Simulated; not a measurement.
(CH3)2NH on a (001) slab of WS2 (R3m (No. 160)), 3 planes, outer planes S (top) and S (bottom), 1 a cell of 77.7 Å², relaxed and still whole (its atoms last):

```
CELL_PARAMETERS angstrom
9.47161 0.00000 0.00000
-4.73580 8.20265 0.00000
0.00000 0.00000 22.71177
ATOMIC_POSITIONS crystal
S 0.44444 0.22222 0.35224
S 0.44444 0.55556 0.35224
S 0.44444 0.88889 0.35224
S 0.77778 0.22222 0.35224
S 0.77778 0.55556 0.35224
S 0.77778 0.88889 0.35224
S 0.11111 0.22222 0.35224
S 0.11111 0.55556 0.35224
S 0.11111 0.88889 0.35224
W 0.22222 0.11111 0.42152
W 0.22221 0.44440 0.42157
W 0.22207 0.77774 0.42183
W 0.55555 0.11114 0.42169
W 0.55552 0.44440 0.42157
W 0.55555 0.77777 0.42167
W 0.88893 0.11114 0.42169
W 0.88894 0.44455 0.42175
W 0.88902 0.77775 0.42184
S 0.44427 0.22219 0.49110
S 0.44439 0.55545 0.49110
S 0.44459 0.88895 0.49112
S 0.77780 0.22228 0.49116
S 0.77742 0.55525 0.49105
S 0.77769 0.88895 0.49112
S 0.11126 0.22219 0.49110
S 0.11116 0.55524 0.49103
S 0.11140 0.88942 0.49106
C 0.17356 0.75466 0.63095
N 0.00790 0.68136 0.60843
C 0.91884 0.75832 0.63078
H 0.18114 0.75785 0.67970
H 0.24422 0.88103 0.61498
H 0.23232 0.68809 0.61408
H 0.94555 0.55931 0.61681
H 0.91377 0.76116 0.67952
H 0.79374 0.69481 0.61360
H 0.97783 0.88505 0.61499
```

Computed with DFT PBE+D3(BJ), scalar-relativistic, plane waves, PAW. Settings: cutoff 420 eV, Γ-centred mesh 2×2×1 on the computed 37-atom cell, Gaussian smearing of 0.05 eV; no spin polarisation. A dipole correction removes the field between periodic images along c.

It binds with 0.42 eV a molecule against the clean slab and the free molecule (no zero-point or thermal terms); its shortest contact is H–S 3.04 Å. Take first-order desorption with no barrier to adsorption, no reaction on the face and an assumed prefactor of 10^13 s⁻¹.

Question: How long does a molecule stay at 400 K?

Answer: τ = ν⁻¹·exp(E/k_BT) with k_BT = 0.0345 eV: E/k_BT = 12.2, so τ ≈ 2×10^-8 s. At about one hit a site a second (10⁻⁶ mbar) the coverage is near τ × 1 s⁻¹, so a layer needs roughly 5×10^1 mbar.

Question: Where does its peak lie in a desorption experiment heated at 1 K/s?

Answer: The peak obeys E/(k_B·T_p²) = (ν/β)·exp(−E/k_BT_p). Solving gives T_p ≈ 155 K (E/k_BT_p = 31.5). An error of 0.1 eV in E moves it by about 37 K, and larger molecules have larger prefactors, which lowers it.

Question: Is this physisorption or chemisorption?

Answer: The tightest contact, N–S 3.17 Å, is 1.80 times the sum of covalent radii, and deformation and lateral interaction add up to +0.01 eV; about 0.02 e cross the plane between them. This is physisorption.

The reference crystal is a form of WS2, which isn't its usual structure.

Wall time of the runs, where recorded: PBE+D3(BJ) single point (3 runs, 10 to 37 atoms), 7.2 to 31 s each on 4 threads; PBE+D3(BJ) cell relaxation (3 atoms), 29 s on one thread; PBE+D3(BJ) relaxation (4 runs, 10 to 37 atoms), 29 s to 11 min each on 4 threads. They ran on various AMD EPYC, Arm Neoverse and Intel Xeon processors. Launch command of the longest: `dft run input.yaml --threads 4 --pin off --max-ram 10240MiB --backend cpu --events-out ev --progress --plain --runs-dir out`. Each time covers all that its run computed. The hosts were shared with other jobs. The program was a development build.
